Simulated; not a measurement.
Wanted: the native input for a run.

- Task: single point
- Functional: PBE
- Potentials or basis: all-electron LAPW, scalar-relativistic
- Cutoff: 288 eV (chosen from the basis error)
- Basis error allowed: 0.001 eV/atom
- k mesh: 10 × 10 × 10
- Occupations: fermi-dirac, width 0.05 eV
- Spin: no spin polarisation

NbC (Niobocarbide):

```
Nb C
1.0
     0.00000    2.23455    2.23455
     2.23455    0.00000    2.23455
     2.23455    2.23455    0.00000
Nb C
1 1
Direct
  0.00000 0.00000 0.00000
  0.50000 0.50000 0.50000
```

These files were run (other wordings do the same):

input.yaml

```yaml
crystal:
  lattice:
    - [0.0, 2.23455, 2.23455]
    - [2.23455, 0.0, 2.23455]
    - [2.23455, 2.23455, 0.0]
  atoms:
    - { symbol: Nb, position: [0.0, 0.0, 0.0] }
    - { symbol: C, position: [0.5, 0.5, 0.5] }
kpoints:
  mp_grid: { grid: [10, 10, 10] }
scf:
  occupations: { method: fermi_dirac, width: 0.05 }
hamiltonian:
  xc: pbe
  pseudopotentials: { kind: all_electron, lapw: { basis_error: 0.001 } }
output:
  forces: true
  stress: true
  eigenvalues: true
  populations: true
```

Potentials or basis: all-electron LAPW, scalar-relativistic.

Command:

```console
$ dft run input.yaml --threads 1 --pin off --max-ram 3072MiB --backend cpu --events-out ev --progress --plain --runs-dir out
```

Results of the run:

- Pressure: 3.2 GPa
- Band gap on the k mesh: none (metal or under the smearing width)
- Loewdin charges: Nb +0.71; C -0.66 e

Run time: 9.1 s on 1 thread of Arm Neoverse V1, with other jobs on the host, peak memory 0.29 GiB.
